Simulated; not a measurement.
# Si: single point

Aim: for Si, 2 runs in a chain (single point).

Computed with an electronic-structure code (DFT PBE, scalar-relativistic, plane waves, PAW, and further levels as typed in the inputs, unless a step's input says otherwise).

**Measured values to compare with.**

Silicon, diamond-cubic phase (Si-I, Fd-3m): measured properties

Q: What are the lattice dimensions?
A: X-ray diffraction at room temperature on 99.999% pure silicon compressed in helium gives a zero-pressure volume of 20.021 ± 0.001 Å³ per atom from a Vinet fit [2]. A Birch–Murnaghan fit to the same data gives about 0.01 Å³ less [2], so the choice of equation outweighs the quoted error. EXAFS on a reference crystal gives a Si–Si distance of 2.355 ± 0.003 Å [8]. A static calculation omits zero-point expansion, which enlarges the volume by roughly 0.5%; thermal expansion up to room temperature adds much less.

Q: How stiff is the crystal?
A: Phonon imaging of an undoped [100] platelet at ambient conditions gives C₁₁ = 165.7, C₁₂ = 63.9 and C₄₄ = 79.5 GPa, from a fit that leaves out the undetected fast transverse mode [6]. At 7.75 GPa the constants are 196.9, 104 and 80 GPa [6]. The ambient set implies a bulk modulus near 98 GPa, the usual value. The Vinet fit gives 101.5 ± 0.3 GPa with a pressure derivative of 3.43 ± 0.05 [2]; this derivative is unusually low (about 4.2 is usual), and since the two parameters are correlated, they are best used together. For the third-order combination C₁₁₁ + 2C₁₁₂, phonon imaging gives −1860 GPa, beside −1854 and −1729 GPa quoted from earlier experiments [6].

Q: What is the band gap?
A: The indirect optical gap is 1.1230 ± 0.0023 eV at 293 K, measured by transmittance on a non-irradiated, high-resistivity phosphorus-doped crystal [1]. It is the intercept of a straight line fitted to the square root of the absorption coefficient between 1.2 and 1.3 eV [1], so it still contains phonon and exciton energies. Electron–phonon coupling places the gap below that of a static lattice: zero-point motion lowers it by roughly 0.06 eV, and warming to room temperature by roughly another 0.05 eV.

Q: What other spectroscopic values are there?
A: Second-derivative ellipsometry at room temperature places the E₁ and E₂ critical points at 3.4 and 4.3 eV; the silicon wafer lay under a suboxide layer, and the source assigns both features to the wafer [4]. The refractive index, derived from reflectance, is 3.476 ± 0.014 at 1543 nm and 3.441 ± 0.025 at 2140 nm [3]. At 2504 and 3011 nm it is 3.31 and 3.30, each ± 0.16 [3]; this apparent drop lies within the error and should not be read as dispersion. The Raman line of a silicon substrate beneath ReS₂ lies at 520.7 cm⁻¹ at room temperature [5]. In photoemission from clean p-type Si(100), the Si 2p level lies 98.90 ± 0.05 eV below the valence-band edge, which was found by linear extrapolation [7].

Q: Up to what pressure does this phase persist?
A: On compression in helium at room temperature, diffraction peaks of the β-tin and Imma phases appear at 13.1 GPa, alongside those of the diamond phase [2]. This is an onset on loading, and the equilibrium transition pressure may be lower.

Sources

[1] "Influence of radiation damage on the absorption of near-infrared light in silicon" (2019, arXiv:1905.03874)
[2] "Quasi-hydrostatic equation of state of silicon up to 1 megabar at ambient temperature" (2019, doi:10.1038/s41598-019-51931-1)
[3] "Tunable Optical Coherence Tomography in the Infrared Range Using Visible Photons" (2017, arXiv:1710.02343)
[4] "Investigation of physical and electrical properties of a suboxide layer at Si/Si-hexafluoride interface" (2024, doi:10.1038/s41598-024-63377-1)
[5] "Raman vibrational spectra of bulk to monolayer ReS2 with lower symmetry" (2015, arXiv:1502.02835)
[6] "Equation of State, Stability, Anisotropy and Nonlinear Elasticity of Diamond-Cubic (ZB) Silicon by Phonon Imaging at High Pressure" (2010, arXiv:1007.2730)
[7] "Effects of Annealing Ambient on the Characteristics of LaAlO3 Films Grown by Atomic Layer Deposition" (2017, doi:10.1186/s11671-017-1889-z)
[8] "High resolution scanning tunnelling microscopy and extended x-ray-absorption fine structure study of the (533) silicide structure on Cu(001)" (2013, arXiv:1308.2076)

The values used for the comparison:

“Dopant-enhanced solid phase epitaxy in buried amorphous silicon layers”, 2010, arxiv:1007.5372 quotes, for a bulk crystal of Si at 0 K: band gap 1.1692 eV.

The results are compared with them further down.

## Step 1: The system as given

The structure is cubic, space group Fd-3m (No. 227). Conventional cell: a = 5.431 Å, b = 5.431 Å, c = 5.431 Å, α = 90.00°, β = 90.00°, γ = 90.00°. Si (site symmetry -43m) is surrounded by 4 Si at 2.35 Å.

Coordinates:

```
CELL_PARAMETERS angstrom
0.00000 2.71550 2.71550
2.71550 0.00000 2.71550
2.71550 2.71550 0.00000
ATOMIC_POSITIONS crystal
Si 0.00000 0.00000 0.00000
Si 0.25000 0.25000 0.25000
```

## Step 2: Single point: Si, no spin

input.yaml reads:

```yaml
crystal:
  lattice:
    - [0.0, 2.7155, 2.7155]
    - [2.7155, 0.0, 2.7155]
    - [2.7155, 2.7155, 0.0]
  atoms:
    - { symbol: Si, position: [0.0, 0.0, 0.0] }
    - { symbol: Si, position: [0.25, 0.25, 0.25] }
scf:
  occupations: { method: fixed }
  n_extra_bands: 4
output:
  eigenvalues: true
  write_density: true
  write_potential: true
  elf: true
  volumetric_format: npy
kpoints:
  mp_grid: { grid: [8, 8, 8] }
hamiltonian:
  xc: pbe
```

On the command line:

```sh
dft run input.yaml --threads 4 --pin off --max-ram 11264MiB --backend cpu --events-out ev --progress --plain --runs-dir out
```

Output, cut to the lines that bear on the results:

```text
Warning: RAYON_NUM_THREADS=4 ignored (pool sized by the plan → 4); use --threads N
scf.n_extra_bands = 4 over 4 filled bands (N_el = 8.0): the run solves 8 bands
[...]
Pseudopotentials: kind: paw
Pseudopotential: Si, paw, valence charge 4, recommended cutoff 420 eV (normal), Si.paw
Functional definition: PBE
[...]
Crystal: 2 atoms, lattice volume = 40.048 Å³
Basis set: ecut = 420 eV, 749 PW (Γ)
Bands: 8, of which v1, the nominal top of the filled ones, is band 4 counted from 1 (3 counted from 0)
Symmetry: 48 space group operations
Space group: Fd-3m (ITA 227), of the structure as read, at distance tolerance 3.4e-5 Å
k-points: 29 of 512
[...]
SCF iter   1: F=—  HF=-1271.610727 eV  |F-HF|=—  |Δ(HF+E_count)|=         —  Δρ=1.09e-3  dr2=2.47e-4  ethr=1.77e-3  ⟨swp⟩=4.2  Hψ=1675  notcnv=0  defer=48
[...]
SCF iter   6: F=-1271.611117 eV  HF=-1271.611117 eV  |F-HF|=4.77e-12  |Δ(HF+E_count)|=  6.88e-10  Δρ=3.58e-7  dr2=3.28e-11  ethr=1.34e-11  ⟨swp⟩=4.0  Hψ=1432  notcnv=0
[...]
SCF converged after 6 iterations
Free energy (F): -1271.611117 eV
[...]
E sigma→0 (E₀):  -1271.611117 eV
Fermi energy:    6.229333 eV
[...]
--- Band table (eV; the first three rows and the last of 29) ---
  k-point 0: bands = ["-5.7314", "6.2293", "6.2293", "6.2293", "8.7894", "8.7894", "8.7894", "9.5915"]
[...]
```

Run time: 0.23 s. Hardware: 4 threads of Intel Xeon 6975P-C (Granite Rapids), shared host; peak memory 0.29 GiB.

Axes a, b and c in the maps are those of this run's conventional cell (a, b, c = 5.431, 5.431, 5.431 Å).

Density in a lattice plane of the grid's cell (edges 5.43 and 5.43 Å, at 0.000 of the third edge), which holds Si.

Ten even steps from ' ' (0.02 e/Å³) to '@' (0.39 e/Å³):
```
::==##@@%%**--::..              ..::--**%%@@##==
##%%@@@@%%**==::..              ..::==**%%@@@@%%
@@@@@@%%##++==::::....      ....::::==++##%%@@@@
********++==----::::::::::::::::::----==++******
------==----------==----------==----------==----
::::::::::----==++**************++==----::::::::
    ....::::==++##%%@@@@@@@@@@%%##++==::::....  
        ..::==**%%@@@@%%##%%@@@@%%**==::..      
        ..::--**%%@@##==::==##@@%%**--::..      
        ..::--**%%%%++::  ::++%%%%**--::..      
        ..::--**%%@@##==::==##@@%%**--::..      
        ..::==**%%@@@@%%##%%@@@@%%**==::..      
    ....::::==++##%%@@@@@@@@@@%%##++==::::....  
::::::::::----==++**************++==----::::::::
------==----------==----------==----------==----
********++==----::::::::::::::::::----==++******
@@@@@@%%##++==::::....      ....::::==++##%%@@@@
##%%@@@@%%**==::..              ..::==**%%@@@@%%
::==##@@%%**--::..              ..::--**%%@@##==
  ::++%%%%**--::..              ..::--**%%%%++::
```
Columns run along the first of these edges and rows up along the second, over one cell in 24 and 20 even steps from the bottom left corner. Atoms in the plane (fractional): Si at (0.00, 0.00), Si at (0.50, 0.50).

ELF in the same plane.

Values, 12 rows by 12 columns:
```
0.30 0.55 0.75 0.53 0.19 0.05 0.03 0.05 0.19 0.53 0.75 0.55
0.63 0.75 0.76 0.53 0.29 0.19 0.14 0.19 0.29 0.53 0.76 0.75
0.48 0.53 0.53 0.48 0.53 0.53 0.48 0.53 0.53 0.48 0.53 0.53
0.14 0.19 0.29 0.53 0.76 0.75 0.63 0.75 0.76 0.53 0.29 0.19
0.03 0.05 0.19 0.53 0.75 0.55 0.29 0.55 0.75 0.53 0.19 0.05
0.01 0.03 0.14 0.48 0.63 0.30 0.53 0.29 0.63 0.48 0.14 0.03
0.03 0.05 0.19 0.53 0.75 0.55 0.30 0.55 0.75 0.53 0.19 0.05
0.14 0.19 0.29 0.53 0.76 0.75 0.63 0.75 0.76 0.53 0.29 0.19
0.48 0.53 0.53 0.48 0.53 0.53 0.48 0.53 0.53 0.48 0.53 0.53
0.63 0.75 0.76 0.53 0.29 0.19 0.14 0.19 0.29 0.53 0.76 0.75
0.29 0.55 0.75 0.53 0.19 0.05 0.03 0.05 0.19 0.53 0.75 0.55
0.53 0.29 0.63 0.48 0.14 0.03 0.01 0.03 0.14 0.48 0.63 0.30
```
Columns run along the first of these edges and rows up along the second, over one cell in 12 and 12 even steps from the bottom left corner. Atoms in the plane (fractional): Si at (0.00, 0.00), Si at (0.50, 0.50).

Both are smooth fields of the valence electrons: close to the nuclei they are not physical.

Maxima of ELF outside the ion cores: 0.95 on the Si–Si line, 1.1 Å from Si.

## Step 3: Single point: LDA

input.yaml, as its differences from that of step 2:

```diff
@@ -13,6 +13,2 @@
   eigenvalues: true
-  write_density: true
-  write_potential: true
-  elf: true
-  volumetric_format: npy
 kpoints:
@@ -20,2 +16,2 @@
 hamiltonian:
-  xc: pbe
+  xc: lda
```

On the command line:

```sh
dft run input.yaml --threads 4 --pin off --max-ram 11264MiB --backend cpu --events-out ev --progress --plain --runs-dir out
```

Output, cut to the lines that bear on the results:

```text
Warning: RAYON_NUM_THREADS=4 ignored (pool sized by the plan → 4); use --threads N
scf.n_extra_bands = 4 over 4 filled bands (N_el = 8.0): the run solves 8 bands
[...]
[... 2 set-up lines as earlier in the session ...]
Functional definition: SPW92
[...]
Crystal: 2 atoms, lattice volume = 40.048 Å³
Basis set: ecut = 420 eV, 749 PW (Γ)
Bands: 8, of which v1, the nominal top of the filled ones, is band 4 counted from 1 (3 counted from 0)
[... 2 set-up lines as earlier in the session ...]
k-points: 29 of 512
[...]
SCF iter   1: F=—  HF=-1217.290138 eV  |F-HF|=—  |Δ(HF+E_count)|=         —  Δρ=4.22e-3  dr2=4.23e-3  ethr=1.77e-3  ⟨swp⟩=4.3  Hψ=1677  notcnv=0  defer=48
[...]
SCF iter   6: F=-1217.289366 eV  HF=-1217.289366 eV  |F-HF|=2.96e-12  |Δ(HF+E_count)|=   8.21e-9  Δρ=1.79e-7  dr2=9.12e-12  ethr=3.51e-10  ⟨swp⟩=3.5  Hψ=1351  notcnv=0
[...]
SCF converged after 6 iterations
Free energy (F): -1217.289366 eV
[...]
E sigma→0 (E₀):  -1217.289366 eV
Fermi energy:    6.051006 eV
[...]
--- Band table (eV; the first three rows and the last of 29) ---
  k-point 0: bands = ["-5.9132", "6.0510", "6.0510", "6.0510", "8.5762", "8.5762", "8.5762", "9.2294"]
[...]
```

It took 0.2 s on 4 threads of Intel Xeon 6975P-C (Granite Rapids), shared host; peak memory 0.28 GiB.

## Step 4: The runs side by side

| step | level | volume (Å³/atom) | pressure (GPa) | energy (eV) | gap on the mesh (eV) | time |
| --- | --- | --- | --- | --- | --- | --- |
| 2 | PBE | 20.02 | n/a | -1271.611 | 0.61 | 0.23 s |
| 3 | LDA | 20.02 | n/a | -1217.289 | 0.52 | 0.2 s |

Totals of different systems or levels have different zeros; only balanced differences at one level mean anything.

Measured gap of Si: 1.1692 eV (0 K; quoted in “Dopant-enhanced solid phase epitaxy in buried amorphous silicon layers”, 2010, arxiv:1007.5372). This calculation gives 0.52 eV (-0.65 eV). 3 values of this kind are on record (1.1 to 1.1692 eV); this one was drawn at random among those near their median. It is a Kohn-Sham gap, without temperature or zero-point motion. Semilocal functionals usually fall short of measured gaps.
